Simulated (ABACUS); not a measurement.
# CrSBr (Pmmn) in ABACUS: notebook, part 2 of 2

ABACUS 3.10.1. The steps go on from the part before.

### Step 3. Equation of state, PBE, collinear spin, ferromagnetic start, 22.14 Å³/atom (volume scaled by 0.94)

Input file INPUT:

```
INPUT_PARAMETERS
suffix              CrSBr
calculation         scf
basis_type          pw
pseudo_dir          ./
latname             so
symmetry            1
dft_functional      pbe
ecutwfc             95
pseudo_rcut         7
nspin               2
nbands              36
ks_solver           dav
smearing_method     fd
smearing_sigma      0.00367493
scf_thr             1e-08
scf_nmax            100
mixing_type         broyden
mixing_beta         0.4
cal_force           1
cal_stress          1
kpar                4
```

Input file STRU:

```
ATOMIC_SPECIES
Br 79.9040 Br.upf
Cr 51.9961 Cr.upf
S 32.0600 S.upf

LATTICE_CONSTANT
6.5539134752

LATTICE_PARAMETERS
1.3431805569 2.3708929070

ATOMIC_POSITIONS
Direct

Br
0.0
2
0.5000000000 0.5000000000 0.3340421400 1 1 1 mag 0
0.0000000000 0.0000000000 0.6659578600 1 1 1 mag 0

Cr
0.0
2
0.0000000000 0.5000000000 0.1212566000 1 1 1 mag 3
0.5000000000 0.0000000000 0.8787434000 1 1 1 mag 3

S
0.0
2
0.0000000000 0.0000000000 0.0704985700 1 1 1 mag 0
0.5000000000 0.5000000000 0.9295014300 1 1 1 mag 0
```

Input file KPT:

```
K_POINTS
0
Gamma
6 5 2 0 0 0
```

Potentials or basis: PseudoDojo NC SR 0.5 PBE standard, plane waves.

Started as:

```
$ OMP_NUM_THREADS=1 mpirun -np 4 abacus > log
```

running log:

```text
ABACUS v3.10.1

               Atomic-orbital Based Ab-initio Computation at UStc

 ------------------------------------------------------------------------------------

 READING GENERAL INFORMATION
                           global_out_dir = OUT.CrSBr/
                           global_in_card = INPUT
                               pseudo_dir = ./
                              orbital_dir =
                                    DSIZE = 4
                                    GSIZE = 1

 READING UNITCELL INFORMATION
                                    ntype = 3
                  lattice constant (Bohr) = 6.55391
              lattice constant (Angstrom) = 3.46818

 READING ATOM TYPE 1
                               atom label = Br
                      L=0, number of zeta = 1
                      L=1, number of zeta = 1
                      L=2, number of zeta = 1
             number of atom for this type = 2
               magnetization of element 1 = 0

 READING ATOM TYPE 2
                               atom label = Cr
                      L=0, number of zeta = 1
                      L=1, number of zeta = 1
                      L=2, number of zeta = 1
             number of atom for this type = 2
               magnetization of element 2 = 3

 READING ATOM TYPE 3
                               atom label = S
                      L=0, number of zeta = 1
                      L=1, number of zeta = 1
                      L=2, number of zeta = 1
             number of atom for this type = 2
               magnetization of element 3 = 0

                        TOTAL ATOM NUMBER = 6
DIRECT COORDINATES
    atom                   x                   y                   z     mag                  vx                  vy                  vz
taud_Br1            0.5000000000        0.5000000000        0.3340421400  0.0000        0.0000000000        0.0000000000        0.0000000000
taud_Br2            0.0000000000        0.0000000000        0.6659578600  0.0000        0.0000000000        0.0000000000        0.0000000000
taud_Cr1            0.0000000000        0.5000000000        0.1212566000  3.0000        0.0000000000        0.0000000000        0.0000000000
[... 274 lines left out ...]
 number of pseudo atomic orbitals for S is 2
WARNING: norm of atomic wavefunction # 1 of atomic type S is 0.999996, renormalized
WARNING: norm of atomic wavefunction # 2 of atomic type S is 0.999693, renormalized

 -------------------------------------------
 SELF-CONSISTENT
 -------------------------------------------
                                 init_chg = atomic

 PW ALGORITHM --------------- ION=   1  ELEC=   1--------------------------------

          total magnetism (Bohr mag/cell) = 5.96374
       absolute magnetism (Bohr mag/cell) = 6.08439
                        nelec for spin up = 29.9819
                      nelec for spin down = 24.0181
[... 177 lines left out ...]
 Density error is 6.48201721251e-09
                          Error Threshold = 4.95616621007e-11
----------------------------------------------------------
     Energy           Rydberg                 eV
----------------------------------------------------------
 E_KohnSham     -463.3098002671      -6303.6532228748
 E_KS(sigma->0) -463.3097867543      -6303.6530390236
 E_Harris       -463.3084814851      -6303.6352799252
 E_band         -47.6362877768       -648.1249453329
 E_one_elec     -386.1792451900      -5254.2381839227
 E_Hartree      209.7911079063       2854.3544572580
 E_xc           -86.4968927818       -1176.8506011274
 E_Ewald        -200.4247431760      -2726.9185273802
 E_entropy(-TS) -0.0000270256        -0.0003677025
 E_descf        0.0000000000         0.0000000000
 E_exx          0.0000000000         0.0000000000
 E_Fermi        0.4914148627         6.6860422153
----------------------------------------------------------

 charge density convergence is achieved
 final etot is -6303.6532229 eV
 EFERMI = 6.6860422153 eV

 STATE ENERGY(eV) AND OCCUPATIONS    NSPIN == 2
SPIN UP :
 1/6 kpoint (Cartesian) = 0.0000 0.0000 0.0000 (14011 pws)
       1       -66.3644      0.0166667
       2       -66.3626      0.0166667
       3       -37.8081      0.0166667
       4       -37.7941      0.0166667
       5       -37.7790      0.0166667
       6       -37.7687      0.0166667
[... 218 lines left out ...]
      35        12.3192    7.84527e-51
      36        12.6564    9.24535e-54

SPIN DOWN :
[... levels at 6 further k points ...]

------------------------------------------------------------------------------------------
 TOTAL-FORCE (eV/Angstrom)
------------------------------------------------------------------------------------------
                       Br1         0.0000000000         0.0000000000         0.5849067031
                       Br2         0.0000000000         0.0000000000        -0.5849067031
                       Cr1         0.0000000000         0.0000000000         0.0770360850
                       Cr2         0.0000000000         0.0000000000        -0.0770360850
                        S1         0.0000000000         0.0000000000         0.2734976031
                        S2         0.0000000000         0.0000000000        -0.2734976031
------------------------------------------------------------------------------------------

----------------------------------------------------------------
 TOTAL-STRESS (KBAR)
----------------------------------------------------------------
        58.1250742849         0.0000000000         0.0000000000
         0.0000000000        42.6703158098         0.0000000000
         0.0000000000         0.0000000000        53.6706056502
----------------------------------------------------------------
 TOTAL-PRESSURE: 51.488665 KBAR

 --------------------------------------------
 !FINAL_ETOT_IS -6303.6532228748401394 eV
 --------------------------------------------
```

Results:

```yaml
Free_energy: -6303.6532 eV
Pressure: 5.1 GPa
Largest_force: 0.585 eV/Å
Band_gap_on_the_k_mesh: 0.43 eV, direct
Net_moment: 6.00 μB per cell
Absolute_moment: 6.58 μB per cell
```

Caveat: an odd mesh through Γ misses points on the zone boundary, where band edges often lie; only a ferromagnetic start was run, and an antiferromagnetic order may lie lower in energy.

### Step 4. Equation of state, PBE, collinear spin, ferromagnetic start, 23.08 Å³/atom (volume scaled by 0.98)

INPUT is that of step 3.

STRU, as its differences from that of step 3:

```diff
@@ -6,6 +6,6 @@
 LATTICE_CONSTANT
-6.5539134752
+6.6455884738
 
 LATTICE_PARAMETERS
-1.3431805569 2.3708929070
+1.3431805570 2.3708929071
```

KPT is that of step 3.

Started as:

```
$ OMP_NUM_THREADS=1 mpirun -np 4 abacus > log
```

Results (log left out):

* Free energy: -6303.7746 eV
* Pressure: 1.8 GPa
* Largest force: 0.204 eV/Å
* Band gap on the k mesh: 0.39 eV, direct
* Net moment: 6.00 μB per cell
* Absolute moment: 6.69 μB per cell

Caveat: an odd mesh through Γ misses points on the zone boundary, where band edges often lie; only a ferromagnetic start was run, and an antiferromagnetic order may lie lower in energy.

### Step 5. Equation of state, PBE, collinear spin, ferromagnetic start, 24.03 Å³/atom (volume scaled by 1.02)

INPUT is that of step 4.

STRU, as its differences from that of step 4:

```diff
@@ -6,6 +6,6 @@
 LATTICE_CONSTANT
-6.6455884738
+6.7348016492
 
 LATTICE_PARAMETERS
-1.3431805570 2.3708929071
+1.3431805570 2.3708929070
```

KPT is that of step 4.

Started as:

```
$ OMP_NUM_THREADS=1 mpirun -np 4 abacus > log
```

Results (log left out):

```yaml
Free_energy: -6303.7912 eV
Pressure: -0.8 GPa
Largest_force: 0.225 eV/Å
Band_gap_on_the_k_mesh: 0.35 eV, direct
Net_moment: 6.00 μB per cell
Absolute_moment: 6.80 μB per cell
```

Caveat: an odd mesh through Γ misses points on the zone boundary, where band edges often lie; only a ferromagnetic start was run, and an antiferromagnetic order may lie lower in energy.

### Step 6. Equation of state, PBE, collinear spin, ferromagnetic start, 24.97 Å³/atom (volume scaled by 1.06)

INPUT is that of step 5.

STRU, as its differences from that of step 5:

```diff
@@ -6,6 +6,6 @@
 LATTICE_CONSTANT
-6.7348016492
+6.8217119015
 
 LATTICE_PARAMETERS
-1.3431805570 2.3708929070
+1.3431805569 2.3708929070
```

KPT is that of step 5.

Potentials or basis: PseudoDojo NC SR 0.5 PBE standard, plane waves.

Started as:

```
$ OMP_NUM_THREADS=1 mpirun -np 4 abacus > log
```

The run converged. Its results:

* Free energy: -6303.7235 eV
* Pressure: -3.0 GPa
* Largest force: 0.422 eV/Å
* Band gap on the k mesh: 0.31 eV, direct
* Net moment: 6.00 μB per cell
* Absolute moment: 6.92 μB per cell

Caveat: an odd mesh through Γ misses points on the zone boundary, where band edges often lie; only a ferromagnetic start was run, and an antiferromagnetic order may lie lower in energy.

### Step 7. Equation of state, PBE, collinear spin, ferromagnetic start

Potentials or basis: PseudoDojo NC SR 0.5 PBE standard, plane waves.

This step only gathers the single runs of the series.

What came out:

| Item | Value |
| --- | --- |
| Equilibrium volume | 23.72 Å³/atom |
| Bulk modulus at fixed shape and positions | 64 GPa |
| Pressure derivative of the bulk modulus | 4.5 (rough: it moves with the points fitted) |

Energy against volume, from the lowest point:
```
volume (Å³/atom)  energy (meV/atom)
          22.141              23.00
          23.083               2.76
          24.026               0.00
          24.968              11.28
```

Caveat: the k mesh is coarse (spacing up to 0.37 Å⁻¹), so the values aren't converged; the cell was scaled at fixed shape and fractional positions, which overstates the stiffness of a crystal with free parameters, most of all of layers and chains.

### Step 8. How close it comes

Step 2. Measured gap of CrSBr: 1.5 eV (quoted in “Large Exciton Binding Energy in the Bulk van der Waals Magnet CrSBr”, 2024, arxiv:2403.13897). This calculation gives 0.10 eV (-1.40 eV). So large a miss can be the level of theory's own, or it may mean another phase, state or a wrong row. Spin-orbit coupling on Br is left out. The value is that of LDA, without temperature or zero-point motion. Semilocal functionals fall short of measured gaps as a rule. The cell is a database's relaxed one, not the measured one, which moves gaps too.
